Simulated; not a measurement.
# LaSbTe (P4/nmm): equation of state

How stiff is LaSbTe in PBE, and what volume does it want? The cell is scaled to several volumes.

All numbers are computed with an electronic-structure code; they aren't measurements. Logs are shortened: lines on timing, memory, paths and dates and some standing lists are left out, and cuts for length are marked.

## Step 1: The structure

Symmetry: P4/nmm, No. 129, tetragonal system. The conventional cell has a = 4.410 Å, b = 4.410 Å, c = 9.740 Å, α = 90.00°, β = 90.00°, γ = 90.00°. Around La (site symmetry 4mm) lie 5 Te at 3.25 to 3.41 Å and 4 Sb at 3.49 Å. Around Te (site symmetry 4mm) lie 5 La at 3.25 to 3.41 Å. Around Sb (site symmetry -4m2) lie 4 Sb at 3.12 Å and 4 La at 3.49 Å.

The cell is a database's computed one.

## Step 2: Single point, PBE, 29.67 Å³/atom (volume scaled by 0.94)

input.yaml reads:

```yaml
crystal:
  lattice:
    - [4.3198459435, 0.0, 0.0]
    - [0.0, 4.3198459435, 0.0]
    - [0.0, 0.0, 9.5411463447]
  atoms:
    - { symbol: La, position: [0.5, 0.0, 0.27767918] }
    - { symbol: La, position: [0.0, 0.5, 0.72232082] }
    - { symbol: Te, position: [0.5, 0.0, 0.62746662] }
    - { symbol: Te, position: [0.0, 0.5, 0.37253338] }
    - { symbol: Sb, position: [0.5, 0.5, 0.0] }
    - { symbol: Sb, position: [0.0, 0.0, 0.0] }
hamiltonian:
  xc: pbe
  pseudopotentials: { kind: paw }
kpoints:
  mp_grid: { grid: [6, 6, 3] }
scf:
  occupations: { method: fermi_dirac, width: 0.05 }
output:
  forces: true
  stress: true
  eigenvalues: true
  write_density: true
  write_potential: true
  elf: true
  volumetric_format: npy
```

Potentials or basis: built-in PAW.

Command:

```sh
$ dft run input.yaml --threads 2 --pin off --max-ram 5120MiB --backend cpu --events-out ev --progress --plain --runs-dir out
```

What it wrote:

```text
Warning: RAYON_NUM_THREADS=2 ignored (pool sized by the plan → 2); use --threads N
Engine: dft, aarch64-unknown-linux-gnu
Pseudopotentials: kind: paw
Pseudopotential: La, paw, valence charge 11, recommended cutoff 420 eV (normal), La.paw
Pseudopotential: Te, paw, valence charge 16, recommended cutoff 420 eV (normal), Te.paw
Pseudopotential: Sb, paw, valence charge 15, recommended cutoff 420 eV (normal), Sb.paw
Functional definition: PBE
  parameter kappa = 0.804
  parameter beta = 0.06672455060314922
  exchange = pbe_x(kappa = kappa, mu = beta*pi^2/3)
  correlation = pbe_c(beta = beta)
Crystal: 6 atoms, lattice volume = 178.048 Å³
Basis set: ecut = 420 eV, 3463 PW (Γ), exchange–correlation on 60×60×128 points (8 copies of the dense FFT grid, shifted against one another)
Bands: 51, of which v1, the nominal top of the filled ones, is band 42 counted from 1 (41 counted from 0)
Symmetry: 16 space group operations
Space group: P4/nmm (ITA 129), of the structure as read, at distance tolerance 5.6e-5 Å
k-points: 20 of 108
Non-local potential: La, projectors of the file, l = 0: 3, l = 1: 2, l = 2: 2, l = 3: 3
Non-local potential: Te, projectors of the file, l = 0: 2, l = 1: 2, l = 2: 2, l = 3: 2
Non-local potential: Sb, projectors of the file, l = 0: 2, l = 1: 2, l = 2: 2, l = 3: 2
PAW form: soft (Blöchl's): semilocal exchange-correlation on the pseudo side does not see the compensation charge
PAW one-centre angular grid: La, 590 points (default); XC on 64 Gauss nodes
PAW one-centre angular grid: Te, 590 points (default); XC on 64 Gauss nodes
PAW one-centre angular grid: Sb, 590 points (default); XC on 64 Gauss nodes
Initial density: superposition of atomic densities (neutral atoms: chi_scale 0, normalization atom), corrected by the library's trained network
Initial wavefunctions: pseudopotential atomic-orbital guess
Functional: x = pbe(κ = 0.804, μ = 0.2195149727645171), c = pbe(β = 0.06672455060314922)
SCF iter   1: F=—  HF=-39436.661270 eV  |F-HF|=—  |Δ(HF+E_count)|=         —  Δρ=4.13e-3  dr2=9.22e-2  ethr=1.77e-3  ⟨swp⟩=8.2  Hψ=4212  notcnv=0
preconditioner: auto → Kerker (q_TF=auto, 2.407 Å⁻¹)  [metal: Δε(μ)=0.067 eV  Ē_g=9.913 eV  σ=0.050 eV  W_gap=0.32  n_scr=38 (ndim 8)  ℏωp=17.6 eV  f_vac=0.000  D(μ)=0.82/eV (n_scr^D=2)]
SCF iter   2: F=—  HF=-39436.655076 eV  |F-HF|=—  |Δ(HF+E_count)|=   6.19e-3  Δρ=2.47e-3  dr2=4.76e-2  ethr=1.10e-4  ⟨swp⟩=3.0  Hψ=1698  notcnv=0  defer=48
SCF iter   3: F=—  HF=-39436.652592 eV  |F-HF|=—  |Δ(HF+E_count)|=   2.48e-3  Δρ=8.12e-4  dr2=7.60e-3  ethr=5.67e-5  ⟨swp⟩=2.7  Hψ=1368  notcnv=0  defer=48
SCF iter   4: F=—  HF=-39436.651214 eV  |F-HF|=—  |Δ(HF+E_count)|=   1.38e-3  Δρ=5.29e-4  dr2=1.61e-3  ethr=9.05e-6  ⟨swp⟩=2.1  Hψ=1452  notcnv=0  defer=48
SCF iter   5: F=—  HF=-39436.651065 eV  |F-HF|=—  |Δ(HF+E_count)|=   1.49e-4  Δρ=1.81e-4  dr2=1.62e-4  ethr=1.91e-6  ⟨swp⟩=2.6  Hψ=1667  notcnv=0  defer=48
SCF iter   6: F=—  HF=-39436.651040 eV  |F-HF|=—  |Δ(HF+E_count)|=   2.41e-5  Δρ=4.65e-5  dr2=6.89e-6  ethr=1.93e-7  ⟨swp⟩=2.8  Hψ=1933  notcnv=0  defer=48
SCF iter   7: F=—  HF=-39436.651024 eV  |F-HF|=—  |Δ(HF+E_count)|=   1.64e-5  Δρ=1.46e-5  dr2=9.97e-7  ethr=8.20e-9  ⟨swp⟩=2.1  Hψ=1583  notcnv=0  defer=48
SCF iter   8: F=-39436.651024 eV  HF=-39436.651024 eV  |F-HF|=3.20e-8  |Δ(HF+E_count)|=   9.59e-8  Δρ=6.87e-6  dr2=8.02e-8  ethr=1.19e-10  ⟨swp⟩=18.9  Hψ=9628  notcnv=0
SCF 1 converged in 8 iterations: F = -39436.651024 eV  dr2 = 8.02e-8
SCF converged after 8 iterations
Free energy (F): -39436.651024 eV
Harris-Foulkes:  -39436.651024 eV  (|F-HF|=3.20e-8)
Internal energy: -39436.643980 eV  (E = F + TS)
E sigma→0 (E₀):  -39436.647502 eV
Entropy (-TS):   -0.007044 eV (-1.174 meV/atom)
Fermi energy:    11.301871 eV
--- Per-component energies (eV) ---
  E_band       = -789.255167
  E_kinetic    = 1165.329448
  E_local      = -6072.327375  (includes V_loc(G=0)·N_el)
  E_nonlocal   = 298.490157
  E_hartree    = 3201.399072
  E_xc         = -808.108449
  E_vxc        = -701.504739  (∫ρ·V_xc dr)
  E_paw        = -29312.135192  (= ΣΔE_a)
  E_vpaw       = -1882.027750  (= ΣTr[D̂ρ^β])
  E_aug_tail   = -0.000380  (compensation charges beyond the density's cutoff)
  E_ewald      = -7909.291261
  E_smearing   = -0.007044  (= −TS)
  E_closure    = 0.000000  (closes the sum)
  Σ components = -39436.651024   (vs F -39436.651024, Δ=0.00e0)
--- Forces (eV/Å), atoms counted from 1 ---
  atom   1  La     0.00000000     0.00000000    -0.08350095
  atom   2  La     0.00000000     0.00000000     0.08350095
  atom   3  Te     0.00000000     0.00000000    -0.06045219
  atom   4  Te     0.00000000     0.00000000     0.06045219
  atom   5  Sb     0.00000000     0.00000000     0.00000000
  atom   6  Sb     0.00000000     0.00000000    -0.00000000
  max |Σ_I F_I| component: 0.00e0 eV/Å
--- Stress (GPa, compression-positive) ---
        4.536147       0.000000       0.000000
        0.000000       4.536147       0.000000
        0.000000       0.000000       2.801523
  P = ⅓ Tr σ = 3.9579 GPa (39.579 kbar)
--- Band table (eV; the first three rows and the last of 20) ---
  k-point 0: bands = ["-24.7185", "-24.7158", "-24.7017", "-24.7002", "-24.7002", "-24.6970", "-24.6965", "-24.6965", "-24.6930", "-24.6930", "-21.0837", "-21.0783", "-17.6123", "-17.5264", "-17.4063", "-17.3494", "-17.3494", "-17.3312", "-17.3229", "-17.2943", "-17.2943", "-17.2235", "-5.0912", "-4.8897", "-4.7797", "-4.7797", "-4.7611", "-4.7611", "-0.2628", "0.7527", "0.9609", "5.5206", "7.7347", "8.0115", "8.3035", "8.3035", "9.5421", "9.5421", "10.4351", "10.7694", "10.7694", "11.3016", "11.4748", "12.9786", "13.1692", "13.4062", "13.4062", "13.4295", "13.5090", "13.5090", "13.5328"]
  k-point 1: bands = ["-24.7185", "-24.7158", "-24.7017", "-24.7002", "-24.7002", "-24.6970", "-24.6965", "-24.6965", "-24.6930", "-24.6930", "-21.0833", "-21.0787", "-17.6123", "-17.5264", "-17.4062", "-17.3494", "-17.3494", "-17.3312", "-17.3229", "-17.2943", "-17.2943", "-17.2235", "-5.0476", "-4.9393", "-4.7765", "-4.7765", "-4.7643", "-4.7643", "-0.0926", "0.4400", "1.0846", "5.5211", "7.5068", "8.3165", "8.3165", "8.7021", "9.5072", "9.5072", "10.3343", "10.4480", "10.7879", "10.7879", "11.7766", "12.9177", "13.1672", "13.4088", "13.4088", "13.4897", "13.4897", "13.5330", "13.5984"]
  k-point 2: bands = ["-24.7186", "-24.7162", "-24.7013", "-24.7000", "-24.6997", "-24.6970", "-24.6964", "-24.6962", "-24.6934", "-24.6932", "-21.0798", "-21.0751", "-17.5937", "-17.5176", "-17.4135", "-17.3459", "-17.3457", "-17.3431", "-17.3236", "-17.2981", "-17.2979", "-17.2304", "-5.0652", "-4.8880", "-4.8785", "-4.8633", "-4.7659", "-4.7498", "-0.0107", "0.8689", "1.0973", "4.6397", "7.5398", "8.1851", "8.5566", "8.9562", "9.3344", "9.3830", "9.7160", "10.2742", "10.7808", "11.3216", "12.1479", "12.8749", "13.1231", "13.1411", "13.3114", "13.5087", "13.5453", "13.5690", "13.5815"]
  k-point 19: bands = ["-24.7208", "-24.7208", "-24.6985", "-24.6985", "-24.6973", "-24.6973", "-24.6970", "-24.6970", "-24.6930", "-24.6930", "-21.0498", "-21.0498", "-17.5020", "-17.5020", "-17.4596", "-17.4596", "-17.3555", "-17.3555", "-17.2891", "-17.2891", "-17.2451", "-17.2451", "-5.0194", "-5.0194", "-4.9996", "-4.9996", "-4.8658", "-4.8658", "0.8933", "0.8933", "2.6383", "2.6383", "6.2797", "6.2797", "7.9930", "7.9930", "9.3772", "9.3772", "9.7013", "9.7013", "9.9490", "9.9490", "13.3850", "13.3850", "13.3884", "13.3884", "13.5644", "13.5644", "13.6408", "13.6408", "13.6907"]
```

Wall time 9.9 s (2 threads of Arm Neoverse V1, shared host); peak memory 0.54 GiB.

What came out:

```yaml
Free_energy: -39436.6510 eV
Pressure: 4.0 GPa
Largest_force: 0.084 eV/Å
Band_gap_on_the_k_mesh: none (metal or under the smearing width)
```

## Step 3: Single point, PBE, 30.31 Å³/atom (volume scaled by 0.96)

input.yaml: that of step 2 with these lines changed.

```diff
@@ -2,5 +2,5 @@
   lattice:
-    - [4.3198459435, 0.0, 0.0]
-    - [0.0, 4.3198459435, 0.0]
-    - [0.0, 0.0, 9.5411463447]
+    - [4.3502683961, 0.0, 0.0]
+    - [0.0, 4.3502683961, 0.0]
+    - [0.0, 0.0, 9.60833973]
   atoms:
@@ -23,5 +23 @@
   eigenvalues: true
-  write_density: true
-  write_potential: true
-  elf: true
-  volumetric_format: npy
```

Potentials or basis: built-in PAW.

Command:

```sh
$ dft run input.yaml --threads 2 --pin off --max-ram 5120MiB --backend cpu --events-out ev --progress --plain --runs-dir out
```

It took 8.1 s on 2 threads of Arm Neoverse V1, shared host; peak memory 0.55 GiB.

Results (log left out):

```
Free energy            : -39436.7270 eV
Pressure               : 2.5 GPa
Largest force          : 0.063 eV/Å
Band gap on the k mesh : none (metal or under the smearing width)
```

## Step 4: Single point, PBE, 30.94 Å³/atom (volume scaled by 0.98)

input.yaml: that of step 3 with these lines changed.

```diff
@@ -2,5 +2,5 @@
   lattice:
-    - [4.3502683961, 0.0, 0.0]
-    - [0.0, 4.3502683961, 0.0]
-    - [0.0, 0.0, 9.60833973]
+    - [4.3802711952, 0.0, 0.0]
+    - [0.0, 4.3802711952, 0.0]
+    - [0.0, 0.0, 9.674606236]
   atoms:
```

Command:

```sh
$ dft run input.yaml --threads 2 --pin off --max-ram 5120MiB --backend cpu --events-out ev --progress --plain --runs-dir out
```

Run time: 8.3 s. Hardware: 2 threads of Arm Neoverse V1, shared host; peak memory 0.56 GiB.

The run converged. Its results:

```
Free energy            : -39436.7701 eV
Pressure               : 1.2 GPa
Largest force          : 0.044 eV/Å
Band gap on the k mesh : none (metal or under the smearing width)
```

## Step 5: Single point, PBE, 31.57 Å³/atom

input.yaml: that of step 4 with these lines changed.

```diff
@@ -2,5 +2,5 @@
   lattice:
-    - [4.3802711952, 0.0, 0.0]
-    - [0.0, 4.3802711952, 0.0]
-    - [0.0, 0.0, 9.674606236]
+    - [4.40986852, 0.0, 0.0]
+    - [0.0, 4.40986852, 0.0]
+    - [0.0, 0.0, 9.73997718]
   atoms:
@@ -23 +23,5 @@
   eigenvalues: true
+  write_density: true
+  write_potential: true
+  elf: true
+  volumetric_format: npy
```

Command:

```sh
$ dft run input.yaml --threads 2 --pin off --max-ram 5120MiB --backend cpu --events-out ev --progress --plain --runs-dir out
```

It took 11 s on 2 threads of Arm Neoverse V1, shared host; peak memory 0.56 GiB.

The run converged. Its results:

```
Free energy            : -39436.7836 eV
Pressure               : 0.0 GPa
Largest force          : 0.026 eV/Å
Band gap on the k mesh : none (metal or under the smearing width)
```

## Step 6: Single point, PBE, 32.20 Å³/atom (volume scaled by 1.02)

input.yaml: that of step 5 with these lines changed.

```diff
@@ -2,5 +2,5 @@
   lattice:
-    - [4.40986852, 0.0, 0.0]
-    - [0.0, 4.40986852, 0.0]
-    - [0.0, 0.0, 9.73997718]
+    - [4.4390737984, 0.0, 0.0]
+    - [0.0, 4.4390737984, 0.0]
+    - [0.0, 0.0, 9.80448222]
   atoms:
@@ -23,5 +23 @@
   eigenvalues: true
-  write_density: true
-  write_potential: true
-  elf: true
-  volumetric_format: npy
```

Potentials or basis: built-in PAW.

Command:

```sh
$ dft run input.yaml --threads 2 --pin off --max-ram 5120MiB --backend cpu --events-out ev --progress --plain --runs-dir out
```

It took 9 s on 2 threads of Arm Neoverse V1, shared host; peak memory 0.56 GiB.

It converged, with:

```yaml
Free_energy: -39436.7707 eV
Pressure: -1.1 GPa
Largest_force: 0.010 eV/Å
Band_gap_on_the_k_mesh: none (metal or under the smearing width)
```

## Step 7: Single point, PBE, 32.83 Å³/atom (volume scaled by 1.04)

input.yaml: that of step 6 with these lines changed.

```diff
@@ -2,5 +2,5 @@
   lattice:
-    - [4.4390737984, 0.0, 0.0]
-    - [0.0, 4.4390737984, 0.0]
-    - [0.0, 0.0, 9.80448222]
+    - [4.4678997606, 0.0, 0.0]
+    - [0.0, 4.4678997606, 0.0]
+    - [0.0, 0.0, 9.8681494729]
   atoms:
```

Command:

```sh
$ dft run input.yaml --threads 2 --pin off --max-ram 5120MiB --backend cpu --events-out ev --progress --plain --runs-dir out
```

Wall time 9.2 s (2 threads of Arm Neoverse V1, shared host); peak memory 0.57 GiB.

Results (log left out):

```
Free energy            : -39436.7339 eV
Pressure               : -2.0 GPa
Largest force          : 0.024 eV/Å
Band gap on the k mesh : none (metal or under the smearing width)
```

## Step 8: Single point, PBE, 33.46 Å³/atom (volume scaled by 1.06)

input.yaml: that of step 7 with these lines changed.

```diff
@@ -2,5 +2,5 @@
   lattice:
-    - [4.4678997606, 0.0, 0.0]
-    - [0.0, 4.4678997606, 0.0]
-    - [0.0, 0.0, 9.8681494729]
+    - [4.4963584882, 0.0, 0.0]
+    - [0.0, 4.4963584882, 0.0]
+    - [0.0, 0.0, 9.9310056228]
   atoms:
```

Command:

```sh
$ dft run input.yaml --threads 2 --pin off --max-ram 5120MiB --backend cpu --events-out ev --progress --plain --runs-dir out
```

Wall time 7.3 s (2 threads of Arm Neoverse V1, shared host); peak memory 0.58 GiB.

It converged, with:

```
Free energy            : -39436.6756 eV
Pressure               : -2.9 GPa
Largest force          : 0.038 eV/Å
Band gap on the k mesh : none (metal or under the smearing width)
```

## Step 9: Equation of state, PBE

Potentials or basis: built-in PAW.

This step only gathers the single runs of the series.

Results:

| Property | Result |
| --- | --- |
| Equilibrium volume | 31.56 Å³/atom |
| Bulk modulus at fixed shape and positions | 56 GPa |
| Pressure derivative of the bulk modulus | 4.3 |

Energy against volume, from the lowest point:
```
volume (Å³/atom)  energy (meV/atom)
          29.675              22.10
          30.306               9.44
          30.937               2.26
          31.569               0.00
          32.200               2.16
          32.832               8.30
          33.463              18.00
```

Caveat: the cell was scaled at fixed shape and fractional positions, which overstates the stiffness of a crystal with free parameters, most of all of layers and chains. The run has no spin-orbit coupling, so splittings on La, Sb, Te are missing.
